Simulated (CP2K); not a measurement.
Crystal: NbB2.

```
Nb B
1.0
     3.08600    0.00000    0.00000
    -1.54300    2.67255    0.00000
     0.00000    0.00000    3.30600
Nb B
1 2
Direct
  0.00000 0.00000 0.00000
  0.66667 0.33333 0.50000
  0.33333 0.66667 0.50000
```

Base run:

- Program: CP2K 2026.2
- Functional: PBE
- Potentials or basis: GTH_POTENTIALS Nb GTH-PADE-q13, B GTH-PADE-q3; DZVP-MOLOPT-SR-GTH basis
- Density cutoff: 6123 eV
- k mesh: 10 × 10 × 8
- Occupations: fermi-dirac, width 0.05 eV
- Spin: no spin polarisation

Its results: band gap on the k mesh none (metal or under the smearing width); pressure -5.0 GPa.

The run is repeated on the same cell with these changes: potentials or basis from GTH_POTENTIALS Nb GTH-PADE-q13, B GTH-PADE-q3; DZVP-MOLOPT-SR-GTH basis to POTENTIAL_UZH Nb GTH-SCAN-q13, B GTH-SCAN-q3; DZVP-MOLOPT-SR-GTH basis; potentials from Nb GTH-PADE-q13 of GTH_POTENTIALS, B GTH-PADE-q3 of GTH_POTENTIALS to Nb GTH-SCAN-q13 of POTENTIAL_UZH, B GTH-SCAN-q3 of POTENTIAL_UZH. What comes out?

Band gap on the k mesh none (metal or under the smearing width); pressure 6.3 GPa.

Caveats: the potentials were made for another functional, which shifts forces and pressure; the basis of atomic orbitals isn't converged, which shifts pressures, moduli and gaps.

Two timed runs behind this (PBE single point; inputs of 3 atoms) needed 2.5 min of wall time each, on one thread of Arm Neoverse V1. Launch command: `OMP_NUM_THREADS=1 cp2k.psmp -i nbb2_scf.inp -o nbb2_scf.out`. The hosts were shared with other jobs, which can slow a run.
